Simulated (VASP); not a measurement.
A run of VASP 6.6.1 is set up as follows.

The input POSCAR:

```
SnPd
1.0
    6.2496813800      0.0000000000      0.0000000000
    0.0000000000      6.0617953900      0.0000000000
    0.0000000000      0.0000000000      3.8269409700
Pd Sn
4 4
Direct
    0.1820000000      0.0070000000      0.2500000000
    0.8180000000      0.9930000000      0.7500000000
    0.6820000000      0.4930000000      0.7500000000
    0.3180000000      0.5070000000      0.2500000000
    0.5900000000      0.1820000000      0.2500000000
    0.4100000000      0.8180000000      0.7500000000
    0.0900000000      0.3180000000      0.7500000000
    0.9100000000      0.6820000000      0.2500000000
```

INCAR.step1

```
PREC     = Accurate       # precision mode
ENCUT    = 520            # plane-wave cutoff, eV
ISMEAR   = -1             # smearing method
SIGMA    = 0.0833         # smearing width, eV
LREAL    = False          # projectors in reciprocal space
LASPH    = True           # aspherical terms in the spheres
NELM     = 150            # most SCF steps
ISPIN    = 2              # spin polarisation
MAGMOM   = 0 0 0 0 0 0 0 0 # initial moments
LMAXMIX  = 4              # l up to which the mixer works
NBANDS   = 62             # bands
GGA      = PE             # functional
ALGO     = Normal         # electronic algorithm
EDIFF    = 1E-4           # SCF threshold, eV
LWAVE    = True           # write WAVECAR
LCHARG   = False          # write CHGCAR
```

Contents of INCAR.step2:

```
PREC     = Accurate       # precision mode
ENCUT    = 520            # plane-wave cutoff, eV
EDIFF    = 1E-6           # SCF threshold, eV
ISMEAR   = -1             # smearing method
SIGMA    = 0.0833         # smearing width, eV
LREAL    = False          # projectors in reciprocal space
LASPH    = True           # aspherical terms in the spheres
NELM     = 150            # most SCF steps
ALGO     = Normal         # electronic algorithm
ISIF     = 2              # what is computed and relaxed
LWAVE    = False          # write WAVECAR
LCHARG   = False          # write CHGCAR
ISPIN    = 2              # spin polarisation
MAGMOM   = 0 0 0 0 0 0 0 0 # initial moments
LORBIT   = 11             # projections on sites
LMAXMIX  = 4              # l up to which the mixer works
METAGGA  = R2SCAN         # meta-GGA
LMIXTAU  = True         
NBANDS   = 62             # bands
ISTART   = 1
```

Contents of KPOINTS:

```
Automatic mesh
0
Gamma
  3 3 5
```

Potentials or basis: VASP PAW PBE potentials, release 64 (Pd, Sn_d).

Launch:

```console
$ cat potpaw_PBE.64/Pd/POTCAR potpaw_PBE.64/Sn_d/POTCAR > POTCAR
$ cp INCAR.step1 INCAR
$ mpirun -np 1 vasp_std > vasp.out
$ cp INCAR.step2 INCAR
$ mpirun -np 1 vasp_std > vasp.out
```

Question: What does it give for the pressure?

Answer: 10.1 GPa.

Question: What does it give for the largest force?

Answer: 0.292 eV/Å.

Stress tensor (GPa, compression positive):
```
10.96  0.00  0.00
 0.00 11.66  0.00
 0.00  0.00  7.63
```

Caveat: the PAW data sets were made with another functional, which shifts forces and pressure a little.

The r2SCAN single point behind this (8 atoms in its input) needed 4.8 min on one MPI rank of Intel Xeon 6975P-C (Granite Rapids). The host was shared with other jobs.
